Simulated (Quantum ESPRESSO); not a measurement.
# MnPt3 (Pm-3m) in Quantum ESPRESSO: notebook, part 2 of 2

Quantum ESPRESSO 7.5. Earlier steps stand in the parts before.

## (3) Single point, LDA, collinear spin, ferromagnetic start, 13.94 Å³/atom

The input, pw.in:

```
&CONTROL
  calculation = 'scf'
  prefix = 'pwscf'
  outdir = './tmp'
  pseudo_dir = './pseudo'
  tstress = .true.
  disk_io = 'nowf'
/
&SYSTEM
  ibrav = 0
  nat = 4
  ntyp = 2
  ecutwfc = 45
  ecutrho = 360
  nbnd = 45
  occupations = 'smearing'
  smearing = 'fd'
  degauss = 0.00367493
  nspin = 2
  starting_magnetization(1) = 0
  starting_magnetization(2) = 0.2667
/
&ELECTRONS
  conv_thr = 8d-10
  electron_maxstep = 120
  mixing_beta = 0.3
/
ATOMIC_SPECIES
Pt   195.0840 pt_lda_v1.4.uspp.F.UPF
Mn    54.9380 mn_lda_v1.5.uspp.F.UPF
CELL_PARAMETERS angstrom
   3.8203858240    0.0000000000    0.0000000000
   0.0000000000    3.8203858240    0.0000000000
   0.0000000000    0.0000000000    3.8203858240
ATOMIC_POSITIONS crystal
Pt     0.5000000000    0.5000000000    0.0000000000
Pt     0.5000000000    0.0000000000    0.5000000000
Pt     0.0000000000    0.5000000000    0.5000000000
Mn     0.0000000000    0.0000000000    0.0000000000
K_POINTS automatic
7 7 7 0 0 0
```

Potentials or basis: GBRV 1.5 LDA.

The run is started by

```
$ OMP_NUM_THREADS=1 mpirun -n 2 pw.x -nk 2 -in pw.in > pw.out
```

pw.out:

```text
This program is part of the open-source Quantum ESPRESSO suite
     for quantum simulation of materials; please cite
         "P. Giannozzi et al., J. Phys.:Condens. Matter 21 395502 (2009);
         "P. Giannozzi et al., J. Phys.:Condens. Matter 29 465901 (2017);
         "P. Giannozzi et al., J. Chem. Phys. 152 154105 (2020);
     in publications or presentations arising from this work. More details at

     Message from routine setup:
     using ibrav=0 with symmetry is DISCOURAGED, use correct ibrav instead

     K-points division:     npool     =       2
     Subspace diagonalization in iterative solution of the eigenvalue problem:
     a serial algorithm will be used

     G-vector sticks info
     --------------------
     sticks:   dense  smooth     PW     G-vecs:    dense   smooth      PW
     Sum        1481     749    221                43507    15419    2517

     Using Slab Decomposition

     bravais-lattice index     =            0
     lattice parameter (alat)  =       7.2195  a.u.
     unit-cell volume          =     376.2862 (a.u.)^3
     number of atoms/cell      =            4
     number of atomic types    =            2
     number of electrons       =        63.00
     number of Kohn-Sham states=           45
     kinetic-energy cutoff     =      45.0000  Ry
     charge density cutoff     =     360.0000  Ry
     scf convergence threshold =      8.0E-10
     mixing beta               =       0.3000
     number of iterations used =            8  plain     mixing
     Exchange-correlation=  SLA  PZ   NOGX NOGC
                           (   1   1   0   0   0   0   0)

     celldm(1)=   7.219483  celldm(2)=   0.000000  celldm(3)=   0.000000
     celldm(4)=   0.000000  celldm(5)=   0.000000  celldm(6)=   0.000000

     crystal axes: (cart. coord. in units of alat)
               a(1) = (   1.000000   0.000000   0.000000 )
               a(2) = (   0.000000   1.000000   0.000000 )
               a(3) = (   0.000000   0.000000   1.000000 )

     reciprocal axes: (cart. coord. in units 2 pi/alat)
               b(1) = (  1.000000  0.000000  0.000000 )
               b(2) = (  0.000000  1.000000  0.000000 )
               b(3) = (  0.000000  0.000000  1.000000 )

     PseudoPot. # 1 for Pt read from file:
     pt_lda_v1.4.uspp.F.UPF
     Pseudo is Ultrasoft + core correction, Zval = 16.0
[... 75 lines left out ...]

     Initial potential from superposition of free atoms

     starting charge      60.9999, renormalised to      63.0000

     negative rho (up, down):  2.758E-01 2.761E-01
     Starting wfcs are   49 randomized atomic wfcs

     Self-consistent Calculation

     iteration #  1     ecut=    45.00 Ry     beta= 0.30
     Davidson diagonalization with overlap
     ethr =  1.00E-02,  avg # of iterations =  3.8

     negative rho (up, down):  2.631E-01 2.616E-01
[... 175 lines left out ...]
     iteration # 16     ecut=    45.00 Ry     beta= 0.30
     Davidson diagonalization with overlap
     ethr =  2.73E-12,  avg # of iterations =  1.3

     negative rho (up, down):  2.562E-01 2.505E-01

     Magnetic moment per site  (integrated on atomic sphere of radius R)
     atom   1 (R=0.292)  charge= 13.9246  magn=  0.1654
     atom   2 (R=0.292)  charge= 13.9246  magn=  0.1654
     atom   3 (R=0.292)  charge= 13.9246  magn=  0.1654
     atom   4 (R=0.292)  charge= 13.6951  magn=  3.5453

     End of self-consistent calculation

 ------ SPIN UP ------------

          k = 0.0000 0.0000 0.0000 (  1935 PWs)   bands (ev):

   -58.0403 -31.0869 -31.0869 -31.0869 -30.7946 -30.7946 -30.7946 -30.6640
   -30.6640 -30.6640 -27.1363 -27.1363 -27.1363  11.7186  14.5233  15.2358
    15.2358  15.4183  15.4183  15.4183  18.5783  18.5783  18.5783  20.5675
    20.5675  21.9074  21.9074  22.1736  22.1736  22.1736  22.3384  22.8369
    22.8369  22.8369  23.8505  23.8505  23.8505  31.1326  31.1326  33.1187
    33.4122  33.4122  33.4122  34.5553  34.5553
[... 165 lines left out ...]
   -58.0401 -31.2332 -31.0082 -31.0073 -31.0073 -30.7222 -30.7222 -30.6578
   -30.6578 -30.6567 -27.1375 -27.1362 -27.1362  14.6993  14.8981  14.8981
    14.9767  17.8723  17.8723  18.0934  18.2948  18.5776  18.5776  18.9868
    18.9868  20.4051  20.4051  20.5360  20.6672  21.8387  21.8387  21.9685
    21.9685  22.3540  22.9330  23.1995  23.1995  28.0065  28.0065  28.7425
    30.3707  37.2287  37.3184  37.3930  37.3930

 ------ SPIN DOWN ----------

          k = 0.0000 0.0000 0.0000 (  1935 PWs)   bands (ev):

   -54.1597 -30.9646 -30.9646 -30.9646 -30.6662 -30.6662 -30.6662 -30.5394
   -30.5394 -30.5394 -23.3904 -23.3904 -23.3904  11.8783  14.6728  15.5951
    15.5951  15.6494  15.6494  15.6494  19.2014  19.2014  19.2014  21.1470
    21.1470  22.4643  22.9621  22.9621  22.9621  24.1111  24.1111  24.1111
    24.2332  24.2332  24.7083  24.7083  24.7083  31.5829  31.5829  33.8375
    33.8375  33.8375  33.9468  34.6405  34.6405
[... 165 lines left out ...]
   -54.1594 -31.1182 -30.8779 -30.8765 -30.8765 -30.6050 -30.6050 -30.5291
   -30.5291 -30.5278 -23.3928 -23.3918 -23.3918  14.8905  15.1068  15.1068
    15.2643  17.9741  17.9741  18.1915  18.7384  19.1474  19.1474  19.8409
    19.8409  20.7359  20.9166  20.9166  21.6091  22.4777  23.0768  23.0768
    24.0055  24.0055  24.5113  24.5163  24.5163  28.6095  28.6095  29.2862
    31.2198  37.3013  37.4395  37.5352  37.5352

     the Fermi energy is    22.2271 ev

!    total energy              =    -843.68442126 Ry
     estimated scf accuracy    <          5.3E-11 Ry
     smearing contrib. (-TS)   =      -0.00200071 Ry
     internal energy E=F+TS    =    -843.68242055 Ry

     The total energy is F=E-TS. E is the sum of the following terms:
     one-electron contribution =    -139.90979504 Ry
     hartree contribution      =     123.56326041 Ry
     xc contribution           =    -196.95549172 Ry
     ewald contribution        =    -630.38039420 Ry

     total magnetization       =     4.10 Bohr mag/cell
     absolute magnetization    =     4.24 Bohr mag/cell

     convergence has been achieved in  16 iterations

     Computing stress (Cartesian axis) and pressure

     negative rho (up, down):  2.562E-01 2.505E-01
          total   stress  (Ry/bohr**3)                   (kbar)     P=       42.25
   0.00028721   0.00000000   0.00000000           42.25        0.00        0.00
   0.00000000   0.00028721   0.00000000            0.00       42.25        0.00
   0.00000000   0.00000000   0.00028721            0.00        0.00       42.25

=------------------------------------------------------------------------------=
   JOB DONE.
=------------------------------------------------------------------------------=
```

Hardware: 2 MPI ranks of Intel Xeon at 2.70GHz, shared host.

What came out:

| Item | Value |
| --- | --- |
| Free energy | -11478.9113 eV |
| Pressure | 4.2 GPa |
| Band gap on the k mesh | none (metal or under the smearing width) |
| Net moment | 4.10 μB per cell |
| Absolute moment | 4.24 μB per cell |
| Site moments | Pt +0.17; Mn +3.55 μB |
| Valence electrons inside the program's atomic spheres | Pt 13.92; Mn 13.70 |

## (4) Single point, LDA, collinear spin, ferromagnetic start, 14.24 Å³/atom

Edit pw.in of step 3 so:

```diff
@@ -31,5 +31,5 @@
 CELL_PARAMETERS angstrom
-   3.8203858240    0.0000000000    0.0000000000
-   0.0000000000    3.8203858240    0.0000000000
-   0.0000000000    0.0000000000    3.8203858240
+   3.8472908360    0.0000000000    0.0000000000
+   0.0000000000    3.8472908360    0.0000000000
+   0.0000000000    0.0000000000    3.8472908360
 ATOMIC_POSITIONS crystal
```

The run is started by

```
$ OMP_NUM_THREADS=1 mpirun -n 2 pw.x -nk 2 -in pw.in > pw.out
```

Hardware: 2 MPI ranks of Intel Xeon at 2.70GHz, shared host.

It converged, with:

```yaml
Free_energy: -11478.9245 eV
Pressure: -1.7 GPa
Band_gap_on_the_k_mesh: none (metal or under the smearing width)
Net_moment: 4.12 μB per cell
Absolute_moment: 4.27 μB per cell
Site_moments: Pt +0.16; Mn +3.59 μB
Valence_electrons_inside_the_program's_atomic_spheres: Pt 13.96; Mn 13.70
```

## (5) Single point, LDA, collinear spin, ferromagnetic start, 14.53 Å³/atom

Edit pw.in of step 4 so:

```diff
@@ -31,5 +31,5 @@
 CELL_PARAMETERS angstrom
-   3.8472908360    0.0000000000    0.0000000000
-   0.0000000000    3.8472908360    0.0000000000
-   0.0000000000    0.0000000000    3.8472908360
+   3.8738247147    0.0000000000    0.0000000000
+   0.0000000000    3.8738247147    0.0000000000
+   0.0000000000    0.0000000000    3.8738247147
 ATOMIC_POSITIONS crystal
```

The run is started by

```
$ OMP_NUM_THREADS=1 mpirun -n 2 pw.x -nk 2 -in pw.in > pw.out
```

Hardware: 2 MPI ranks of Intel Xeon at 2.70GHz, shared host.

Results (log left out):

```yaml
Free_energy: -11478.8965 eV
Pressure: -7.0 GPa
Band_gap_on_the_k_mesh: none (metal or under the smearing width)
Net_moment: 4.14 μB per cell
Absolute_moment: 4.30 μB per cell
Site_moments: Pt +0.15; Mn +3.63 μB
Valence_electrons_inside_the_program's_atomic_spheres: Pt 14.00; Mn 13.70
```

## (6) Single point, LDA, collinear spin, ferromagnetic start, 14.83 Å³/atom

Edit pw.in of step 5 so:

```diff
@@ -31,5 +31,5 @@
 CELL_PARAMETERS angstrom
-   3.8738247147    0.0000000000    0.0000000000
-   0.0000000000    3.8738247147    0.0000000000
-   0.0000000000    0.0000000000    3.8738247147
+   3.9000000000    0.0000000000    0.0000000000
+   0.0000000000    3.9000000000    0.0000000000
+   0.0000000000    0.0000000000    3.9000000000
 ATOMIC_POSITIONS crystal
```

Potentials or basis: GBRV 1.5 LDA.

The run is started by

```
$ OMP_NUM_THREADS=1 mpirun -n 2 pw.x -nk 2 -in pw.in > pw.out
```

It converged, with:

| Quantity | Value |
| --- | --- |
| Free energy | -11478.8318 eV |
| Pressure | -11.6 GPa |
| Band gap on the k mesh | none (metal or under the smearing width) |
| Net moment | 4.16 μB per cell |
| Absolute moment | 4.32 μB per cell |
| Site moments | Pt +0.15; Mn +3.67 μB |
| Valence electrons inside the program's atomic spheres | Pt 14.03; Mn 13.70 |

## (7) Single point, LDA, collinear spin, ferromagnetic start, 15.13 Å³/atom

Edit pw.in of step 6 so:

```diff
@@ -31,5 +31,5 @@
 CELL_PARAMETERS angstrom
-   3.9000000000    0.0000000000    0.0000000000
-   0.0000000000    3.9000000000    0.0000000000
-   0.0000000000    0.0000000000    3.9000000000
+   3.9258285673    0.0000000000    0.0000000000
+   0.0000000000    3.9258285673    0.0000000000
+   0.0000000000    0.0000000000    3.9258285673
 ATOMIC_POSITIONS crystal
```

The run is started by

```
$ OMP_NUM_THREADS=1 mpirun -n 2 pw.x -nk 2 -in pw.in > pw.out
```

Results (log left out):

* Free energy: -11478.7352 eV
* Pressure: -15.6 GPa
* Band gap on the k mesh: none (metal or under the smearing width)
* Net moment: 4.17 μB per cell
* Absolute moment: 4.34 μB per cell
* Site moments: Pt +0.14; Mn +3.70 μB
* Valence electrons inside the program's atomic spheres: Pt 14.07; Mn 13.70

## (8) Single point, LDA, collinear spin, ferromagnetic start, 15.42 Å³/atom

Edit pw.in of step 7 so:

```diff
@@ -31,5 +31,5 @@
 CELL_PARAMETERS angstrom
-   3.9258285673    0.0000000000    0.0000000000
-   0.0000000000    3.9258285673    0.0000000000
-   0.0000000000    0.0000000000    3.9258285673
+   3.9513216749    0.0000000000    0.0000000000
+   0.0000000000    3.9513216749    0.0000000000
+   0.0000000000    0.0000000000    3.9513216749
 ATOMIC_POSITIONS crystal
```

The run is started by

```
$ OMP_NUM_THREADS=1 mpirun -n 2 pw.x -nk 2 -in pw.in > pw.out
```

It converged, with:

| Item | Value |
| --- | --- |
| Free energy | -11478.6106 eV |
| Pressure | -19.1 GPa |
| Band gap on the k mesh | none (metal or under the smearing width) |
| Net moment | 4.17 μB per cell |
| Absolute moment | 4.36 μB per cell |
| Site moments | Pt +0.13; Mn +3.74 μB |
| Valence electrons inside the program's atomic spheres | Pt 14.10; Mn 13.71 |

## (9) Single point, LDA, collinear spin, ferromagnetic start, 15.72 Å³/atom

Edit pw.in of step 8 so:

```diff
@@ -31,5 +31,5 @@
 CELL_PARAMETERS angstrom
-   3.9513216749    0.0000000000    0.0000000000
-   0.0000000000    3.9513216749    0.0000000000
-   0.0000000000    0.0000000000    3.9513216749
+   3.9764900074    0.0000000000    0.0000000000
+   0.0000000000    3.9764900074    0.0000000000
+   0.0000000000    0.0000000000    3.9764900074
 ATOMIC_POSITIONS crystal
```

Potentials or basis: GBRV 1.5 LDA.

The run is started by

```
$ OMP_NUM_THREADS=1 mpirun -n 2 pw.x -nk 2 -in pw.in > pw.out
```

Results (log left out):

- Free energy: -11478.4613 eV
- Pressure: -22.2 GPa
- Band gap on the k mesh: none (metal or under the smearing width)
- Net moment: 4.18 μB per cell
- Absolute moment: 4.37 μB per cell
- Site moments: Pt +0.13; Mn +3.77 μB
- Valence electrons inside the program's atomic spheres: Pt 14.13; Mn 13.71

## (10) Equation of state, LDA, collinear spin, ferromagnetic start

No new run: the results of the series are fitted here.

Results:

```yaml
Equilibrium_volume: 14.18 Å³/atom
Bulk_modulus: 274 GPa
Pressure_derivative_of_the_bulk_modulus: 5.2
```

Energy against volume, from the lowest point:
| volume (Å³/atom) | energy (meV/atom) |
| --- | --- |
| 13.940 | 3.29 |
| 14.237 | 0.00 |
| 14.533 | 7.00 |
| 14.830 | 23.17 |
| 15.126 | 47.33 |
| 15.423 | 78.47 |
| 15.720 | 115.78 |

Spin-orbit coupling is left out, which matters for the levels of Pt. Zero-point motion and thermal expansion aren't in these numbers.
